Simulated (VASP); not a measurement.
# NaCuO2 (C2/m) in VASP: density of states with PBE

Aim: the density of states of NaCuO2 with PBE.

Everything below comes from runs of VASP 6.6.1. Logs are shortened: lines on timing, memory, paths and dates and some standing lists are left out, and cuts for length are marked.

## Step 1: Starting point

The structure is monoclinic, space group C2/m (No. 12). Conventional cell: a = 6.394 Å, b = 2.766 Å, c = 6.144 Å, α = 90.00°, β = 120.77°, γ = 90.00°. Around Na (site symmetry 2/m) lie 6 O at 2.38 to 2.43 Å. Around O (site symmetry m) lie 2 Cu at 1.85 Å. Cu (site symmetry 2/m) is surrounded by 4 O at 1.85 Å.

## Step 2: Density of states, PBE

POSCAR

```
NaCuO2
1.0
    0.0000000000      2.7660440000      0.0000000000
    3.1971490000     -1.3830220000      0.0000000000
   -0.0541450000      1.3830220000     -5.2793540000
Na O Cu
1 2 1
Direct
    0.5000000000      0.5000000000      0.5000000000
    0.3334000000      0.8895000000      0.2227000000
    0.6666000000      0.1105000000      0.7773000000
    0.0000000000      0.0000000000      0.0000000000
```

INCAR.step1

```
SYSTEM = NaCuO2
ALGO = Normal
EDIFF = 1E-6
ENCUT = 520
GGA = PE
ISIF = 2
ISMEAR = -1
LASPH = .True.
LCHARG = .True.
LMAXMIX = 4
LREAL = .False.
LWAVE = .False.
NBANDS = 23
NELM = 100
PREC = Accurate
SIGMA = 0.1
```

KPOINTS.step1

```
k-points
0
Gamma
  7 7 7
  0 0 0
```

INCAR.step2

```
SYSTEM = NaCuO2
ALGO = Normal
EDIFF = 1E-6
ENCUT = 520
GGA = PE
ICHARG = 11
ISIF = 2
ISMEAR = -5
LASPH = .True.
LCHARG = .False.
LMAXMIX = 4
LORBIT = 10
LREAL = .False.
LWAVE = .False.
NEDOS = 2001
NELM = 100
PREC = Accurate
SIGMA = 0.1
```

KPOINTS.step2

```
k-points
0
Gamma
  11 11 11
  0 0 0
```

Potentials or basis: VASP PAW PBE potentials, release 64 (Na_pv, O, Cu).

Launch:

```sh
cat potpaw_PBE.64/Na_pv/POTCAR potpaw_PBE.64/O/POTCAR potpaw_PBE.64/Cu/POTCAR > POTCAR
cp INCAR.step1 INCAR
cp KPOINTS.step1 KPOINTS
mpirun -np 1 vasp_std > vasp.out
cp INCAR.step2 INCAR
cp KPOINTS.step2 KPOINTS
mpirun -np 1 vasp_std > vasp.out
```

OUTCAR:

```text
SYSTEM = NaCuO2
   EDIFF = 1E-6
   ENCUT = 520
   GGA = PE
   ICHARG = 11
   ISIF = 2
   ISMEAR = -5
   LASPH = .True.
   LORBIT = 10
   LREAL = .False.
   NELM = 100
   PREC = Accurate

 ion  position               nearest neighbor table
   1  0.500  0.500  0.500-   2 2.38   2 2.38   3 2.38   3 2.38
   2  0.333  0.889  0.223-   4 1.85   4 1.85   1 2.38   1 2.38
   3  0.667  0.111  0.777-   4 1.85   4 1.85   1 2.38   1 2.38
   4  0.000  0.000  0.000-   3 1.85   2 1.85   3 1.85   2 1.85

  LATTYP: Found a base centered monoclinic cell.
 ALAT       =     6.3942980000
 B/A-ratio  =     0.4325797765
 C/A-ratio  =     0.9608728215
 COS(beta)  =    -0.5115477185

  Lattice vectors:

 A1 = (  -3.1971490000,  -1.3830220000,   0.0000000000)
 A2 = (  -3.1971490000,   1.3830220000,   0.0000000000)
 A3 = (   3.1430040000,   0.0000000000,  -5.2793540000)

Analysis of symmetry for initial positions (statically):
=====================================================================
 Subroutine PRICEL returns:
 Original cell was already a primitive cell.

 Routine SETGRP: Setting up the symmetry group for a
 base centered monoclinic supercell.

 Subroutine GETGRP returns: Found  4 space group operations
 (whereof  4 operations were pure point group operations)
 out of a pool of  4 trial point group operations.

The static configuration has the point symmetry C_2h.

Analysis of symmetry for dynamics (positions and initial velocities):
=====================================================================
 Subroutine PRICEL returns:
 Original cell was already a primitive cell.

 Routine SETGRP: Setting up the symmetry group for a
 base centered monoclinic supercell.

 Subroutine GETGRP returns: Found  4 space group operations
 (whereof  4 operations were pure point group operations)
 out of a pool of  4 trial point group operations.

The dynamic configuration has the point symmetry C_2h.

 Subroutine INISYM returns: Found  4 space group operations
 (whereof  4 operations are pure point group operations),
 and found     1 'primitive' translations

----------------------------------------------------------------------------------------

                                     Primitive cell

  volume of cell :      46.6877

  direct lattice vectors                    reciprocal lattice vectors
     0.000000000  2.766044000  0.000000000     0.156389333  0.361527149  0.093104630
     3.197149000 -1.383022000  0.000000000     0.312778666  0.000000000 -0.003207855
    -0.054145000  1.383022000 -5.279354000     0.000000000  0.000000000 -0.189417114

  length of vectors
     2.766044000  3.483462585  5.457770625     0.404756686  0.312795116  0.189417114

  position of ions in fractional coordinates (direct lattice)
     0.500000000  0.500000000  0.500000000
     0.333400000  0.889500000  0.222700000
     0.666600000  0.110500000  0.777300000
     0.000000000  0.000000000  0.000000000

  ion indices of the primitive-cell ions
   primitive index   ion index
                 1           1
                 2           2
                 3           3
                 4           4

----------------------------------------------------------------------------------------

 KPOINTS: k-points

Automatic generation of k-mesh.
 Grid dimensions read from file:
 generate k-points for:   11   11   11

 Generating k-lattice:

  Cartesian coordinates                     Fractional coordinates (reciprocal lattice)
     0.014217212  0.032866104  0.008464057     0.090909091 -0.000000000  0.000000000
     0.028434424  0.000000000 -0.000291623     0.000000000  0.090909091  0.000000000
     0.000000000  0.000000000 -0.017219738     0.000000000  0.000000000  0.090909091

  Length of vectors
     0.036796062  0.028435920  0.017219738

  Shift w.r.t. Gamma in fractional coordinates (k-lattice)
     0.000000000  0.000000000  0.000000000

 TETIRR: Found   2001 inequivalent tetrahedra from     7986

 Subroutine IBZKPT returns following result:
 ===========================================

 Found    366 irreducible k-points:

 Following reciprocal coordinates:
            Coordinates               Weight
  0.000000  0.000000  0.000000      1.000000
  0.090909 -0.000000  0.000000      4.000000
  0.181818 -0.000000  0.000000      4.000000
  0.272727  0.000000  0.000000      4.000000
  0.363636  0.000000 -0.000000      4.000000
  0.454545 -0.000000  0.000000      4.000000
[... 16 lines left out ...]
  0.454545  0.181818  0.000000      4.000000
 -0.454545  0.181818  0.000000      4.000000
 [... further k-points ...]
   k-points           NKPTS =    366   k-points in BZ     NKDIM =    366   number of bands    NBANDS=     19
   number of dos      NEDOS =   2001   number of ions     NIONS =      4
   total plane-waves  NPLWV =  28224
   dimension x,y,z NGX =    24 NGY =   28 NGZ =   42
   dimension x,y,z NGXF=    48 NGYF=   56 NGZF=   84
   ions per type =               1   2   1
   NGX,Y,Z   is equivalent  to a cutoff of  14.42, 13.36, 12.79 a.u.
   NGXF,Y,Z  is equivalent  to a cutoff of  28.85, 26.73, 25.59 a.u.
 SYSTEM =  NaCuO2
   PREC   = accura    normal or accurate (medium, high low for compatibility)
   ISTART =      0    job   : 0-new  1-cont  2-samecut
   ICHARG =     11    charge: 1-file 2-atom 10-const
   ISPIN  =      1    spin polarized calculation?
   LNONCOLLINEAR =      F non collinear calculations
   LSORBIT =      F    spin-orbit coupling
   LASPH  =      T    aspherical Exc in radial PAW
   ENCUT  =  520.0 eV  38.22 Ry    6.18 a.u.   5.14  6.48 10.15*2*pi/ulx,y,z
   NELM   =    100;   NELMIN=  2; NELMDL=  0     # of ELM steps
   EDIFF  = 0.1E-05   stopping-criterion for ELM
   LREAL  =      F    real-space projection
   EDIFFG = 0.1E-04   stopping-criterion for IOM
   NSW    =      0    number of steps for IOM
   IBRION =     -1    ionic relax: 0-MD 1-quasi-New 2-CG
   NFREE  =      0    steps in history (QN), initial steepest desc. (CG)
   ISIF   =      2    stress and relaxation
   ISYM   =      2    0-nonsym 1-usesym 2-fastsym
   POTIM  = 0.5000    time-step for ionic-motion
   TEBEG  =    0.0;   TEEND  =   0.0 temperature during run
   PSTRESS=    0.0 pullay stress
   NELECT =      30.0000    total number of electrons
   NUPDOWN=      -1.0000    fix difference up-down
   EMIN   =  10.00;   EMAX   =-10.00  energy-range for DOS
   EFERMI =   0.00;   METHOD = LEGACY
   ISMEAR =    -5;   SIGMA  =   0.10  broadening in eV -4-tet -1-fermi 0-gaus
   EFERMI_NEDOS =   21; number of points for ismear=-14 and -15
   IALGO  =     38    algorithm
   IMIX   =      4    mixing-type and parameters
     AMIX     =   0.40;   BMIX     =  1.00
     AMIX_MAG =   1.60;   BMIX_MAG =  1.00
  volume/ion in A,a.u.               =      11.67        78.77
  Fermi-wavevector in a.u.,A,eV,Ry     =   1.412693  2.669602 27.153152  1.995700
  Thomas-Fermi vector in A             =   2.534415
   LORBIT       =     10    0 simple, 1 ext, 2 COOP (PROOUT), +10 PAW based schemes
   GGA     = PE    functional components
   LHFCALC =     F    Hartree Fock is set to
   AEXX    =    0.0000 exact exchange contribution
   IVDW    =     0    specifies the selected vdW correction
   LEPSILON=     F    determine dielectric tensor
   LRPA    =     F    only Hartree local field effects (RPA)
 non-spin polarized calculation
 Fermi weights with tetrahedron method with Bloechl corrections
  energy-cutoff  :      520.00
  volume of cell :       46.69
 maximum number of plane-waves:      1274
 NGX is ok and might be reduce to    24

 number of electron      30.0000000 magnetization

 Free energy of the ion-electron system (eV)
  ---------------------------------------------------
  ext. energy  EPLUGINS =         0.00000000
  ---------------------------------------------------
  free energy    TOTEN  =       -18.88574537 eV

  energy without entropy =      -18.88574537  energy(sigma->0) =      -18.88574537

 E-fermi :   2.2035     XC(G=0): -10.2778

 val. band max:        2.1982866186   @ k =   0.0000   0.0000   0.4545
 cond. band min:       2.6192842453   @ k =  -0.2727   0.0909   0.3636
 fundamental gap:      0.4209976267
 Fermi energy:         2.2035187430

 k-point     1 :       0.0000    0.0000    0.0000
  band No.  band energies     occupation
      1     -19.5428      2.00000
      2     -19.4509      2.00000
      3     -19.4284      2.00000
      4     -15.9153      2.00000
      5     -14.5611      2.00000
      6      -3.7167      2.00000
[... 11 lines left out ...]
     18      10.0892      0.00000
     19      11.9772      0.00000

 k-point     2 :       0.0909   -0.0000    0.0000
  band No.  band energies     occupation
      1     -19.5358      2.00000
      2     -19.4565      2.00000
      3     -19.4498      2.00000
      4     -15.8329      2.00000
      5     -14.5625      2.00000
      6      -3.5818      2.00000
[... 11 lines left out ...]
     18      10.2998      0.00000
     19      12.0324      0.00000

 k-point     3 :       0.1818   -0.0000    0.0000
  band No.  band energies     occupation
      1     -19.5256      2.00000
      2     -19.5165      2.00000
      3     -19.4516      2.00000
      4     -15.6109      2.00000
      5     -14.5598      2.00000
      6      -3.2170      2.00000
[... 11 lines left out ...]
     18      10.6805      0.00000
     19      12.2961      0.00000

 k-point     4 :       0.2727    0.0000    0.0000
  band No.  band energies     occupation
      1     -19.6145      2.00000
      2     -19.4909      2.00000
      3     -19.4521      2.00000
      4     -15.3171      2.00000
      5     -14.5427      2.00000
      6      -2.9199      2.00000
[... 11 lines left out ...]
     18      10.8995      0.00000
     19      12.6458      0.00000

 k-point     5 :       0.3636    0.0000   -0.0000
  band No.  band energies     occupation
      1     -19.6940      2.00000
      2     -19.4670      2.00000
      3     -19.4519      2.00000
      4     -15.0425      2.00000
      5     -14.5126      2.00000
      6      -3.0074      2.00000
[... 11 lines left out ...]
     18      11.1412      0.00000
     19      12.4053      0.00000
[... 334 lines left out ...]
      2     -19.5012      2.00000
      3     -19.4656      2.00000
      4     -15.2111      2.00000
      5     -14.5200      2.00000
      6      -2.9021      2.00000
[... 11 lines left out ...]
     18      11.3198      0.00000
     19      12.7952      0.00000

 k-point    22 :       0.3636    0.1818    0.0000
  band No.  band energies     occupation
      1     -19.6931      2.00000
      2     -19.4826      2.00000
      3     -19.4528      2.00000
      4     -14.9779      2.00000
      5     -14.4931      2.00000
      6      -3.0131      2.00000
[... 11 lines left out ...]
     18      11.9449      0.00000
     19      12.6016      0.00000

 k-point    23 :       0.4545    0.1818    0.0000
  band No.  band energies     occupation
      1     -19.7384      2.00000
      2     -19.4638      2.00000
      3     -19.4478      2.00000
      4     -14.8476      2.00000
      5     -14.4897      2.00000
      6      -3.4200      2.00000
[... 11 lines left out ...]
     18      11.7216      0.00000
     19      12.6261      0.00000

 k-point    24 :      -0.4545    0.1818    0.0000
  band No.  band energies     occupation
      1     -19.7381      2.00000
      2     -19.4544      2.00000
      3     -19.4489      2.00000
      4     -14.8756      2.00000
      5     -14.5108      2.00000
      6      -3.4156      2.00000
[... 11 lines left out ...]
     18      10.6749      0.00000
     19      12.3043      0.00000

 [... further k-points ...]

------------------------ aborting loop because EDIFF is reached ----------------------------------------

  FORCE on cell =-STRESS in cart. coord.  units (eV):
  Direction    XX          YY          ZZ          XY          YZ          ZX
  --------------------------------------------------------------------------------------
  -------------------------------------------------------------------------------------
  Total        0.3111098      0.6565527      0.1023792      0.0000000      0.0000000      0.0087799
  in kB       10.6763190     22.5308407      3.5133352      0.0000000      0.0000000      0.3013002
  external PRESSURE =      12.2401649 kB  Pullay stress =       0.0000000 kB

 VOLUME and BASIS-vectors are now :
 -----------------------------------------------------------------------------
  energy-cutoff  :      520.00
  volume of cell :       46.69
      direct lattice vectors                 reciprocal lattice vectors
     0.000000000  2.766044000  0.000000000     0.156389333  0.361527149  0.093104630
     3.197149000 -1.383022000  0.000000000     0.312778666  0.000000000 -0.003207855
    -0.054145000  1.383022000 -5.279354000     0.000000000  0.000000000 -0.189417114

 POSITION                                       TOTAL-FORCE (eV/Angst)
 -----------------------------------------------------------------------------------
      1.57150      1.38302     -2.63968        -0.000000     -0.000000      0.000000
      2.83181      0.00000     -1.17571         0.061006      0.000000     -0.122647
      0.31120      2.76604     -4.10364        -0.061006     -0.000000      0.122647
      0.00000      0.00000      0.00000        -0.000000      0.000000      0.000000
 -----------------------------------------------------------------------------------
    total drift:                                0.000000      0.000000     -0.000000

  FREE ENERGIE OF THE ION-ELECTRON SYSTEM (eV)
  ---------------------------------------------------
  free  energy   TOTEN  =       -18.8857453662 eV

  energy  without entropy=      -18.8857453662  energy(sigma->0) =      -18.88574537

 total charge

# of ion       s       p       d       tot
------------------------------------------
    1        0.056   5.995   0.000   6.051
    2        1.567   3.393   0.000   4.960
    3        1.567   3.393   0.000   4.960
    4        0.466   0.552   9.017  10.035
--------------------------------------------------
tot          3.656  13.334   9.017  26.006
```

Run time: 3.1 min. Hardware: 1 thread of Intel Xeon Platinum 8559C (Emerald Rapids), shared host; peak memory 0.42 GiB.

What came out:

- Valence electrons inside the program's atomic spheres: Na 6.05; O 4.96; Cu 10.04

States per cell in windows of 1 eV (zero at the valence-band top; states under -8 eV left out):
```tsv
from (eV)	total	Cu4_d	O2_p	O3_p	Cu4_p	Cu4_s	Na1_s
-8.0	0.00	0.00	0.00	0.00	0.00	0.00	0.00
-7.0	0.00	0.00	0.00	0.00	0.00	0.00	0.00
-6.0	2.65	1.09	0.45	0.45	0.03	0.13	0.01
-5.0	1.92	0.71	0.35	0.35	0.06	0.05	0.00
-4.0	4.05	1.73	0.64	0.64	0.11	0.04	0.01
-3.0	3.57	2.35	0.34	0.34	0.07	0.05	0.00
-2.0	4.91	1.95	0.95	0.95	0.15	0.11	0.02
-1.0	2.65	0.92	0.61	0.61	0.01	0.01	0.01
0.0	0.74	0.31	0.15	0.15	0.00	0.00	0.00
1.0	1.24	0.49	0.28	0.28	0.00	0.00	0.00
2.0	0.00	0.00	0.00	0.00	0.00	0.00	0.00
3.0	0.00	0.00	0.00	0.00	0.00	0.00	0.00
4.0	0.09	0.01	0.00	0.00	0.00	0.01	0.01
5.0	0.27	0.02	0.02	0.02	0.00	0.02	0.02
6.0	0.69	0.03	0.07	0.07	0.05	0.03	0.03
7.0	1.26	0.02	0.10	0.10	0.18	0.02	0.04
```
